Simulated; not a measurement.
# ScGa3 (Pm-3m): notebook

One crystal, ScGa3, is run at these levels: PBE; tasks: single point.

Everything below comes from runs of the program. Logs are shortened: lines on timing, memory, paths and dates and some standing lists are left out, and cuts for length are marked.

### 1 The crystal as given

It takes space group Pm-3m (No. 221, cubic). Conventional cell: a = 4.095 Å, b = 4.095 Å, c = 4.095 Å, α = 90.00°, β = 90.00°, γ = 90.00°. Around Ga (site symmetry 4/mmm) lie 8 Ga at 2.90 Å and 4 Sc at 2.90 Å. Sc (site symmetry m-3m) has 12 Ga at 2.90 Å as nearest neighbours.

### 2 Single point, PBE

Input file input.yaml:

```yaml
crystal:
  lattice:
    - [4.095, 0.0, 0.0]
    - [0.0, 4.095, 0.0]
    - [0.0, 0.0, 4.095]
  atoms:
    - { symbol: Ga, position: [0.5, 0.5, 0.0] }
    - { symbol: Ga, position: [0.5, 0.0, 0.5] }
    - { symbol: Ga, position: [0.0, 0.5, 0.5] }
    - { symbol: Sc, position: [0.0, 0.0, 0.0] }
hamiltonian:
  xc: pbe
  pseudopotentials: { kind: paw }
kpoints:
  mp_grid: { grid: [7, 7, 7] }
scf:
  occupations: { method: gaussian, width: 0.019 }
output:
  forces: true
  stress: true
  eigenvalues: true
```

Potentials or basis: built-in PAW.

The run is started by

```console
dft run input.yaml --threads 2 --pin off --max-ram 5632MiB --backend cpu --events-out ev --progress --plain --runs-dir out
```

The program printed:

```text
Warning: RAYON_NUM_THREADS=2 ignored (pool sized by the plan → 2); use --threads N
Engine: dft, aarch64-unknown-linux-gnu
Pseudopotentials: kind: paw
Pseudopotential: Ga, paw, valence charge 13, recommended cutoff 420 eV (normal), Ga.paw
Pseudopotential: Sc, paw, valence charge 11, recommended cutoff 420 eV (normal), Sc.paw
Functional definition: PBE
  parameter kappa = 0.804
  parameter beta = 0.06672455060314922
  exchange = pbe_x(kappa = kappa, mu = beta*pi^2/3)
  correlation = pbe_c(beta = beta)
Crystal: 4 atoms, lattice volume = 68.669 Å³
Basis set: ecut = 420 eV, 1357 PW (Γ), exchange–correlation on 60×60×60 points (8 copies of the dense FFT grid, shifted against one another)
Bands: 30, of which v1, the nominal top of the filled ones, is band 25 counted from 1 (24 counted from 0)
Symmetry: 48 space group operations
Space group: Pm-3m (ITA 221), of the structure as read, at distance tolerance 4.1e-5 Å
k-points: 20 of 343
Non-local potential: Ga, projectors of the file, l = 0: 2, l = 1: 2, l = 2: 3, l = 3: 1
Non-local potential: Sc, projectors of the file, l = 0: 3, l = 1: 2, l = 2: 3, l = 3: 1
PAW form: soft (Blöchl's): semilocal exchange-correlation on the pseudo side does not see the compensation charge
PAW one-centre angular grid: Ga, 590 points (default); XC on 64 Gauss nodes
PAW one-centre angular grid: Sc, 590 points (default); XC on 64 Gauss nodes
Initial density: superposition of atomic densities (neutral atoms: chi_scale 0, normalization atom), corrected by the library's trained network
Initial wavefunctions: pseudopotential atomic-orbital guess
Functional: x = pbe(κ = 0.804, μ = 0.2195149727645171), c = pbe(β = 0.06672455060314922)
SCF iter   1: F=—  HF=-13486.820717 eV  |F-HF|=—  |Δ(HF+E_count)|=         —  Δρ=3.77e-3  dr2=2.74e-2  ethr=1.77e-3  ⟨swp⟩=6.0  Hψ=2205  notcnv=0
preconditioner: auto → Resta (q_TF=auto, 2.588 Å⁻¹)  ε∞=4.8  [insulator: Δε(μ)=0.026 eV  Ē_g=15.899 eV  σ=0.019 eV  W_gap=0.55  n_scr=18 (ndim 8)  ℏωp=31.0 eV  f_vac=0.000  D(μ)=11.82/eV (n_scr^D=202)  ε∞_Penn≈4.8]
SCF iter   2: F=—  HF=-13486.817324 eV  |F-HF|=—  |Δ(HF+E_count)|=   3.39e-3  Δρ=1.44e-3  dr2=3.10e-3  ethr=5.48e-5  ⟨swp⟩=2.0  Hψ=827  notcnv=0  defer=16
preconditioner: auto → Kerker (q_TF=auto, 2.588 Å⁻¹)  [metal: Δε(μ)=0.001 eV  Ē_g=15.909 eV  σ=0.019 eV  W_gap=0.03  n_scr=18 (ndim 8)  ℏωp=31.0 eV  f_vac=0.000  D(μ)=14.28/eV (n_scr^D=250)]
SCF iter   3: F=—  HF=-13486.817043 eV  |F-HF|=—  |Δ(HF+E_count)|=   2.81e-4  Δρ=5.56e-4  dr2=1.62e-4  ethr=6.21e-6  ⟨swp⟩=2.0  Hψ=670  notcnv=0  defer=16
SCF iter   4: F=—  HF=-13486.817074 eV  |F-HF|=—  |Δ(HF+E_count)|=   3.08e-5  Δρ=2.76e-4  dr2=5.14e-5  ethr=3.24e-7  ⟨swp⟩=2.0  Hψ=893  notcnv=0  defer=16
SCF iter   5: F=—  HF=-13486.817027 eV  |F-HF|=—  |Δ(HF+E_count)|=   4.68e-5  Δρ=7.37e-5  dr2=2.06e-6  ethr=1.03e-7  ⟨swp⟩=2.0  Hψ=1000  notcnv=0  defer=16
SCF iter   6: F=—  HF=-13486.817027 eV  |F-HF|=—  |Δ(HF+E_count)|=   5.24e-7  Δρ=1.85e-5  dr2=4.13e-7  ethr=4.12e-9  ⟨swp⟩=3.0  Hψ=1046  notcnv=0  defer=16
SCF iter   7: F=-13486.817027 eV  HF=-13486.817027 eV  |F-HF|=7.12e-9  |Δ(HF+E_count)|=   3.37e-8  Δρ=3.58e-6  dr2=1.54e-8  ethr=2.00e-10  ⟨swp⟩=6.0  Hψ=1933  notcnv=0
SCF 1 converged in 7 iterations: F = -13486.817027 eV  dr2 = 1.54e-8
SCF converged after 7 iterations
Free energy (F): -13486.817027 eV
Harris-Foulkes:  -13486.817027 eV  (|F-HF|=7.12e-9)
Internal energy: -13486.814509 eV  (E = F + TS)
E sigma→0 (E₀):  -13486.815768 eV
Entropy (-TS):   -0.002518 eV (-0.630 meV/atom)
Fermi energy:    11.863828 eV
--- Per-component energies (eV) ---
  E_band       = -168.567163
  E_kinetic    = 611.776628
  E_local      = -5853.397707  (includes V_loc(G=0)·N_el)
  E_nonlocal   = 1351.704560
  E_hartree    = 2684.352001
  E_xc         = -315.089763
  E_vxc        = -307.592933  (∫ρ·V_xc dr)
  E_paw        = -6916.080884  (= ΣΔE_a)
  E_vpaw       = -1339.764587  (= ΣTr[D̂ρ^β])
  E_aug_tail   = -0.000382  (compensation charges beyond the density's cutoff)
  E_ewald      = -5050.078961
  E_smearing   = -0.002518  (= −TS)
  E_closure    = 0.000000  (closes the sum)
  Σ components = -13486.817027   (vs F -13486.817027, Δ=0.00e0)
--- Forces (eV/Å), atoms counted from 1 ---
  atom   1  Ga    -0.00000000    -0.00000000     0.00000000
  atom   2  Ga    -0.00000000    -0.00000000     0.00000000
  atom   3  Ga     0.00000000     0.00000000    -0.00000000
  atom   4  Sc    -0.00000000     0.00000000     0.00000000
  max |Σ_I F_I| component: 9.07e-30 eV/Å
--- Stress (GPa, compression-positive) ---
        1.213812       0.000000       0.000000
        0.000000       1.213812       0.000000
       -0.000000       0.000000       1.213812
  P = ⅓ Tr σ = 1.2138 GPa (12.138 kbar)
--- Band table (eV; the first three rows and the last of 20) ---
  k-point 0: bands = ["-37.4476", "-16.1254", "-16.1254", "-16.1254", "-3.2314", "-3.2088", "-3.2088", "-3.2088", "-3.0804", "-3.0804", "-2.9444", "-2.9444", "-2.9444", "-2.8797", "-2.8797", "-2.7681", "-2.7546", "-2.7546", "-2.7546", "0.9506", "8.7194", "8.7194", "9.9308", "9.9308", "9.9308", "13.6032", "13.6032", "13.6032", "14.9392", "15.3763"]
  k-point 1: bands = ["-37.4474", "-16.1315", "-16.1252", "-16.1252", "-3.2143", "-3.2038", "-3.1896", "-3.1896", "-3.0746", "-3.0647", "-2.9491", "-2.9430", "-2.9430", "-2.8914", "-2.8794", "-2.7789", "-2.7786", "-2.7786", "-2.7545", "1.1396", "7.4019", "8.8767", "9.9932", "9.9932", "10.9459", "13.4590", "13.4590", "13.6224", "14.2541", "15.2461"]
  k-point 2: bands = ["-37.4469", "-16.1451", "-16.1248", "-16.1248", "-3.1916", "-3.1701", "-3.1351", "-3.1351", "-3.0602", "-3.0235", "-2.9604", "-2.9415", "-2.9415", "-2.9251", "-2.8794", "-2.8422", "-2.8422", "-2.8081", "-2.7545", "1.6962", "5.6564", "9.3512", "10.1257", "10.1257", "12.1275", "12.6711", "13.2927", "13.2927", "13.6663", "15.2950"]
  k-point 19: bands = ["-37.4444", "-16.1470", "-16.1464", "-16.1464", "-3.1350", "-3.1194", "-3.1194", "-3.1163", "-3.0528", "-3.0528", "-3.0388", "-2.9500", "-2.9340", "-2.9340", "-2.9049", "-2.9049", "-2.7905", "-2.7905", "-2.7744", "5.3860", "6.2557", "6.2557", "7.9514", "8.9964", "8.9964", "9.1182", "14.4126", "14.4126", "14.5629", "15.4837"]
```

Run time: 1.1 s. Hardware: 2 threads of Arm Neoverse V2, shared host; peak memory 0.3 GiB.

What came out:

```
Free energy            : -13486.8170 eV
Pressure               : 1.2 GPa
Band gap on the k mesh : none (metal or under the smearing width)
```

Levels at points of the mesh, in eV from the Fermi level:
```csv
k point,band 21,band 22,band 23,band 24,band 25,band 26,band 27,band 28,band 29,band 30
"(0.00, 0.00, 0.00)",-3.14,-3.14,-1.93,-1.93,-1.93,1.74,1.74,1.74,3.08,3.51
```

### 3 Single point, PBE

Changes to input.yaml since step 2:

```diff
@@ -16,3 +16,3 @@
 scf:
-  occupations: { method: gaussian, width: 0.019 }
+  occupations: { method: gaussian, width: 0.02 }
 output:
@@ -21 +21,5 @@
   eigenvalues: true
+  write_density: true
+  write_potential: true
+  elf: true
+  volumetric_format: npy
```

Potentials or basis: built-in PAW.

The run is started by

```console
dft run input.yaml --threads 2 --pin off --max-ram 5632MiB --backend cpu --events-out ev --progress --plain --runs-dir out
```

It took 1.4 s on 2 threads of Arm Neoverse V2, shared host; peak memory 0.33 GiB.

Results (log left out):

| Quantity | Value |
| --- | --- |
| Free energy | -13486.8172 eV |
| Pressure | 1.2 GPa |
| Band gap on the k mesh | none (metal or under the smearing width) |

Levels at points of the mesh, in eV from the Fermi level:
```
           k point  band 23  band 24  band 25  band 26  band 27  band 28
(0.00, 0.00, 0.00)    -1.93    -1.93    -1.93     1.74     1.74     1.74
```

### 4 Single point, PBE

Changes to input.yaml since step 3:

```diff
@@ -16,3 +16,3 @@
 scf:
-  occupations: { method: gaussian, width: 0.02 }
+  occupations: { method: gaussian, width: 0.021 }
 output:
@@ -21,5 +21 @@
   eigenvalues: true
-  write_density: true
-  write_potential: true
-  elf: true
-  volumetric_format: npy
```

The run is started by

```console
dft run input.yaml --threads 2 --pin off --max-ram 5632MiB --backend cpu --events-out ev --progress --plain --runs-dir out
```

Run time: 1.1 s. Hardware: 2 threads of Arm Neoverse V2, shared host; peak memory 0.3 GiB.

Results (log left out):

| Property | Result |
| --- | --- |
| Free energy | -13486.8173 eV |
| Pressure | 1.2 GPa |
| Band gap on the k mesh | none (metal or under the smearing width) |

Levels at points of the mesh, in eV from the Fermi level:
```tsv
k point	band 23	band 24	band 25	band 26	band 27	band 28
(0.00, 0.00, 0.00)	-1.93	-1.93	-1.93	1.74	1.74	1.74
```

### 5 The runs side by side

| smearing | gap on the mesh (eV) | pressure (GPa) |
| --- | --- | --- |
| gaussian 0.019 eV | none | 1.2 |
| gaussian 0.02 eV | none | 1.2 |
| gaussian 0.021 eV | none | 1.2 |

Alike in all rows: task single point; level PBE; potentials or basis built-in PAW; no spin polarisation; cell as given; k mesh 7 × 7 × 7; cutoff (eV) 420.

Every run on the cell as given and a fine mesh finds a metal.

Total energies depend on the potentials used, so only differences within one code and one set of settings carry meaning.
